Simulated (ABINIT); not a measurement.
Crystal: LiO.

```
CELL_PARAMETERS angstrom
2.53812 0.00000 0.00000
0.00000 2.53812 0.00000
0.00000 0.00000 2.53812
ATOMIC_POSITIONS crystal
O 0.00000 0.00000 0.00000
Li 0.50000 0.50000 0.50000
```

The cell comes from a database or a generator and needn't be the stable form of this composition.

Base run:

```yaml
Program: ABINIT 10.8.3 (patched build)
Functional: SCAN
Potentials_or_basis: JTH PAW PBE v2.0
Cutoff: 762 eV
k_mesh: 10 × 10 × 10
Occupations: fermi-dirac, width 0.05 eV
Spin: no spin polarisation
```

Its results: band gap on the k mesh none (metal or under the smearing width); pressure -8.7 GPa.

Task: The run is repeated on the same cell with these changes: functional from SCAN to AM05. What comes out?

Result: Band gap on the k mesh none (metal or under the smearing width); pressure -7.1 GPa.

Caveats: the PAW data sets were made with another functional, which shifts forces and pressure a little; an odd number of electrons without spin polarisation forces a metal; a magnetic or distorted state may lie lower.

Wall time of the runs with 2 atoms in the input: AM05 band structure, 12 s; SCAN band structure, 29 s. They ran on one thread of Intel Xeon 6975P-C (Granite Rapids). Launch command: `abinit run.abi > log 2>&1`. This isn't a like-for-like benchmark. The hosts were shared with other jobs.
